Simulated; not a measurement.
# HgTe: how the energy converges with the cutoff

HgTe, P3_121, a = 4.655 Å, c = 10.423 Å. This isn't the usual stable structure of the compound. The program: r2SCAN, PAW, cutoff varied, Γ-centred 6×6×4 mesh on 6 atoms, Gaussian smearing 0.02 eV; no spin polarisation. Single points at one geometry, the cutoff alone changed; ΔE is the energy at zero smearing over the run at 850 eV. The runs up to 460 eV lie under the cutoff recommended for these PAW datasets.

| cutoff (eV) | ΔE (meV/atom) |
| --- | --- |
| 150 | 56783.21 |
| 200 | 9295.31 |
| 250 | 1212.02 |
| 300 | 105.18 |
| 350 | 10.12 |
| 380 | 6.90 |
| 460 | 3.33 |
| 500 | 2.09 |
| 520 | 1.74 |
| 600 | 1.13 |
| 700 | ? |

Task: Assume ΔE falls exponentially with the cutoff, fit y = ln ΔE against x, the cutoff in eV, to the other rows, and predict the missing value.

Result: y = 10.947, 9.137, 7.100, 4.656, 2.315, 1.932, 1.203, 0.737, 0.554, 0.122. Means x = 371.0, y = 3.8703; Σ(Δx)² = 197490, ΣΔxΔy = -4890; the slope is their ratio. y = 13.06 − 0.02476 x, a factor of ten per 93 eV. At 700 eV this gives ΔE = 0.01 meV/atom. The run gave 0.78, a ratio of 0.01. Between neighbouring rows the decay runs from a factor of ten per 47 eV to one per 621 eV, so one exponential is only a rough guide. The fast fall gives way to a slow tail, so a fit to low cutoffs promises convergence too early.

Cost: 12 of the runs behind this (r2SCAN single point; inputs of 6 atoms) needed 6.5 to 95 s of wall time each (median 28 s), on one thread of virtual AMD Turin (Zen 5). Launch command: `dft run input.yaml --threads 1 --pin off --max-ram 2560MiB --backend cpu --events-out ev --progress --plain --runs-dir out`. The hosts were shared with other jobs. The program was a development build.
